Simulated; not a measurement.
Runs of the program on GaAs. Symmetry: P6_3mc, No. 186, hexagonal system. Conventional cell: a = 3.994 Å, b = 3.994 Å, c = 6.586 Å, α = 90.00°, β = 90.00°, γ = 120.00°. As (site symmetry 3m) has 4 Ga at 2.45 to 2.46 Å as nearest neighbours. Ga (site symmetry 3m) is surrounded by 4 As at 2.45 to 2.46 Å. Measurements of this composition are mostly on another form, of space group No. 216.

| cell | gap on the mesh (eV) | pressure (GPa) |
| --- | --- | --- |
| relaxed | 0.43 | 0.0 |
| relaxed to 5 GPa | (a) | 5.0 |
| relaxed to 20 GPa | 0.97 | 20.0 |
| relaxed to 30 GPa | 0.86 | 30.0 |
| relaxed to 10 GPa | (b) | 10.0 |

Alike in all rows: task relaxation of cell and atoms; level PBEsol; potentials or basis all-electron LAPW, scalar-relativistic; no spin polarisation; k mesh 8 × 8 × 4; smearing fermi-dirac 0.05 eV; basis error allowed 0.002 eV/atom.

Question: Fill in the values left out.

Answer: (a) 0.79; (b) 0.93.

A k mesh can miss the band edges, and the runs leave out spin-orbit coupling on As, Ga.

Cost: 5 timed runs behind this (PBEsol cell relaxation; inputs of 4 atoms) took 80 s to 2.9 min of wall time each (median 2.3 min), on 2 threads of Arm Neoverse V1. The hosts were shared, so the times are rough. The program was a development build.
